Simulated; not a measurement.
A run of the program:

File input.yaml:

```yaml
crystal:
  lattice:
    - [3.184, 0.0, 0.0]
    - [0.0, 3.184, 0.0]
    - [0.0, 0.0, 3.184]
  atoms:
    - { symbol: Ru, position: [0.49924, 0.50052, 0.500817] }
    - { symbol: Nb, position: [-0.003486, -0.001504, 0.001092] }
kpoints:
  mp_grid: { grid: [6, 6, 6] }
scf:
  occupations: { method: fermi_dirac, width: 0.025 }
hamiltonian:
  xc: { exchange: slater, correlation: none }
  pseudopotentials: { kind: all_electron, lapw: { basis_error: 0.001 } }
magnetization:
  noncollinear: true
  spin_orbit: true
output:
  forces: true
  stress: true
relax:
  f_tol: 0.005
  max_steps: 60
```

Potentials or basis: all-electron LAPW, relativistic spinors.

Command:

```sh
$ dft run input.yaml --threads 1 --pin off --max-ram 2560MiB --backend cpu --events-out ev --progress --plain --runs-dir out
```

Hardware: 1 thread of Intel(R) Xeon(R) Platinum 8488C (Sapphire Rapids), on a shared host.

Q: How long does it take, and how much memory?

A: Wall time 8.7 min on 1 thread of Intel(R) Xeon(R) Platinum 8488C (Sapphire Rapids), on a shared host, peak memory 1.2 GiB. Counts: scf iterations 16, plane waves 305, k points 112, bands 70, ion steps 2.
